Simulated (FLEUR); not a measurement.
## MnIr under changes of volume

One of the cells (13.535 Å³/atom); the others are scaled copies at fixed shape and fractional positions:

```
Ir Mn
1.0
     2.72590    0.00000    0.00000
     0.00000    2.72590    0.00000
     0.00000    0.00000    3.64300
Ir Mn
1 1
Cartesian
  0.0000 0.0000 0.0000
  1.3629 1.3629 1.8215
```

| Property | Result |
| --- | --- |
| Program | FLEUR MaX-R8.1 (later development tree) |
| Functional | LDA |
| Potentials or basis | all-electron |
| Basis | FLAPW |
| Kmax | 4.88 1/bohr |
| k mesh | 10 × 10 × 7 |
| Occupations | fermi-dirac, width 0.05 eV |
| Spin | collinear spin, ferromagnetic start |
| Starting moments | [0.6, 4.001] μB |

```csv
volume (Å³/atom),energy over the lowest point (meV/atom),moment (μB per cell)
12.723,0.00,1.04
12.993,30.09,1.11
13.535,113.77,1.34
14.076,?,?
14.347,277.78,2.57
```

Q: What does the run at 14.076 Å³/atom give?

A: Energy over the lowest point 218.96 meV/atom; moment 1.59 μB per cell.

Worked out: A Birch-Murnaghan fit of order 2 (a polynomial in V^(-2/3)) to the other rows has no minimum within the range. It gives 218.34 meV/atom at 14.076 Å³/atom, against the run's 218.96. A parabola through the other rows of the moment, of slope 1.66 μB per Å³/atom there, gives 2.06 μB, against the run's 1.59.

Energies are extrapolated to zero smearing.

Caveats: the moment fell far below its start of 4.001 μB, so a state of higher moment may lie lower in energy (some runs).

Time and hardware: 5 timed runs behind this (LDA equation of state; inputs of 2 atoms) took 6.6 to 11 min of wall time each (median 7.8 min), on one thread of Arm Neoverse V1. Launch command: `inpgen -f crystal.txt -profile fastHighL; fleur_MPI`. The hosts were shared with other jobs, which can slow a run.
